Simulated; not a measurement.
**LaZn: the effect of target pressure**

Crystal: LaZn.

```
CELL_PARAMETERS angstrom
3.75000 0.00000 0.00000
0.00000 3.75000 0.00000
0.00000 0.00000 3.75000
ATOMIC_POSITIONS crystal
La 0.50000 0.50000 0.50000
Zn 0.00000 0.00000 0.00000
```

Alike in all runs:

| Quantity | Value |
| --- | --- |
| Program | unnamed code |
| Task | relaxation of cell and atoms |
| Functional | r2SCAN |
| Potentials or basis | built-in PAW |
| Cutoff | 500 eV (not typed: the program's choice for these potentials) |
| k mesh | 7 × 7 × 7 |
| Occupations | fermi-dirac, width 0.05 eV |
| Spin | no spin polarisation |

Each run relaxes the cell or the atoms first.

Question: One run gave: relaxed volume 19.08 Å³/atom. Which target pressure did it use?
A. 30 GPa
B. 20 GPa
C. 2 GPa
D. 10 GPa
E. 0 GPa

Answer: A.

| target pressure | relaxed volume (Å³/atom) |
| --- | --- |
| 0 GPa | 26.54 |
| 2 GPa | 25.56 |
| 5 GPa | 24.35 |
| 10 GPa | 22.79 |
| 20 GPa | 20.59 |
| 30 GPa | 19.08 |

Caveats: the magnetic or orbital state may not be the lowest; the plane-wave basis is chosen anew once the cell has moved, so the energies of steps on either side of that aren't comparable; the PAW data sets come from PBE, with cores solved anew for the run's functional, which leaves a small shift of forces and pressure; the volume moved by over 15 % (some runs).

Cost: 6 timed runs behind this (r2SCAN cell relaxation; inputs of 2 atoms) took 9.7 to 13 s of wall time each (median 12 s), on 2 threads of Arm Neoverse V1. Launch command: `dft run input.yaml --threads 2 --pin off --max-ram 5632MiB --backend cpu --events-out ev --progress --plain --runs-dir out`. The hosts were shared with other jobs. The program was a development build.
